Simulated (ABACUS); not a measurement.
AlP under changes of volume

One of the cells (20.246 Å³/atom); the others are scaled copies at fixed shape and fractional positions:

```
CELL_PARAMETERS angstrom
0.00000 2.72550 2.72550
2.72550 0.00000 2.72550
2.72550 2.72550 0.00000
ATOMIC_POSITIONS crystal
P 0.75000 0.75000 0.75000
Al 0.00000 0.00000 0.00000
```

| Property | Result |
| --- | --- |
| Program | ABACUS 3.10.1 |
| Functional | PBE |
| Potentials or basis | PseudoDojo NC SR 0.4.1 PBE standard |
| Cutoff | 599 eV |
| Density cutoff | 2395 eV |
| Basis | plane waves |
| k mesh | 8 × 8 × 8 |
| Occupations | fermi-dirac, width 0.05 eV |
| Spin | no spin polarisation |

```tsv
volume (Å³/atom)	energy over the lowest point (meV/atom)	pressure (GPa)	gap on the mesh (eV)
19.031	?	?	?
19.436	28.26	6.8	1.48
19.841	13.86	4.6	1.53
20.246	4.67	2.7	1.57
20.651	0.20	0.9	1.61
21.056	0.00	-0.7	1.64
21.461	3.67	-2.2	1.68
```

Problem. What does the run at 19.031 Å³/atom give?

Solution. Energy over the lowest point 48.43 meV/atom; pressure 9.2 GPa; gap on the mesh 1.44 eV.

Worked out: A Birch-Murnaghan fit of order 3 (a polynomial in V^(-2/3)) to the other rows has its minimum at 20.87 Å³/atom with B0 = V·E''(V) = 82 GPa and B' = 4.1. It gives 48.42 meV/atom at 19.031 Å³/atom, against the run's 48.43, and -dE/dV = 9.2 GPa, against 9.2. A straight line through the other rows of the gap, of slope 1.98 eV per unit of ln V, extrapolates to 1.44 eV, against the run's 1.44.

Energies are extrapolated to zero smearing.

A mesh can miss the band edges.

Time and hardware: 7 timed runs behind this (PBE equation of state; inputs of 2 atoms) took 1.4 to 1.8 s of wall time each (median 1.5 s), on 4 MPI ranks of AMD EPYC 7B13 (Zen 3). Launch command: `OMP_NUM_THREADS=1 mpirun -np 4 abacus > log`. The hosts were shared with other jobs.
